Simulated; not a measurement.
## LiGaO$_{2}$: computed DOS

```cif
data_structure
_symmetry_space_group_name_H-M 'P 1'
_symmetry_Int_Tables_number 1
_cell_length_a 5.1732
_cell_length_b 5.1732
_cell_length_c 5.1732
_cell_angle_alpha 33.137
_cell_angle_beta 33.137
_cell_angle_gamma 33.137
_cell_volume 36.82
loop_
_atom_site_label
_atom_site_type_symbol
_atom_site_fract_x
_atom_site_fract_y
_atom_site_fract_z
_atom_site_occupancy
Li1 Li 0.00000 0.00000 0.00000 1
Ga1 Ga 0.50000 0.50000 0.50000 1
O1 O 0.75852 0.75852 0.75852 1
O2 O 0.24148 0.24148 0.24148 1
```

The runs use the primitive cell with vectors (1.475, 0.852, 4.885), (-1.475, 0.852, 4.885), (0.000, -1.703, 4.885) Å, to which the k mesh refers.

The cell is the one relaxed in the Materials Project (mp-8002), not relaxed further here; entries there can be hypothetical.

Computed with DFT, PBEsol, all-electron LAPW, scalar-relativistic.

Sampling and basis: a Γ-centred 9×9×9 k mesh, Fermi–Dirac smearing of 0.01 eV, basis error target 0.5 meV/atom, no spin polarisation.

States per eV and cell, averaged over 0.6 eV, from -5.8 to 5.4 eV, with energies (bin centres) from the valence-band top; empty bins are left out. The partial columns, the largest 3 alone, are projections on Löwdin-orthogonalised atomic shells (those that the program's projection atoms carry: the occupied ones and, for some elements, an empty d or f shell; other empty shells have no column), summed over atoms of an element. Weights on diffuse s and p shells depend on that basis and aren't pure angular character.

| E (eV) | total | O 2p | Ga 4p | Ga 4s |
| --- | --- | --- | --- | --- |
| -5.6 | 1.41 | 0.88 | 0.01 | 0.43 |
| -5.0 | 1.19 | 0.73 | 0.04 | 0.29 |
| -4.4 | 1.70 | 1.14 | 0.24 | 0.15 |
| -3.8 | 1.25 | 0.91 | 0.25 | 0.01 |
| -3.2 | 1.08 | 0.84 | 0.16 | 0.02 |
| -2.6 | 1.79 | 1.46 | 0.21 | 0.02 |
| -2.0 | 2.55 | 2.18 | 0.23 | 0.01 |
| -1.4 | 1.70 | 1.51 | 0.10 | 0.01 |
| -0.8 | 4.08 | 3.83 | 0.07 | 0.01 |
| -0.2 | 3.26 | 3.15 | 0.01 | 0.00 |
| 4.0 | 0.03 | 0.01 | 0.00 | 0.01 |
| 4.6 | 0.12 | 0.03 | 0.00 | 0.03 |
| 5.2 | 0.23 | 0.07 | 0.01 | 0.07 |

(1) Which of the resolved shells contributes most in the top eV of the valence band?

## Answers

(1) O 2p, with 95 % of all states there; Ga 3d follows with 1 %.

Timing: the run behind this (4 atoms in its input) needed 65 s (wall time) on one thread (processor not recorded). Launch command: `dft run input.yaml --threads 1 --pin off --max-ram 3072MiB --backend cpu --events-out ev --progress --plain --runs-dir out`. The program was a development build.
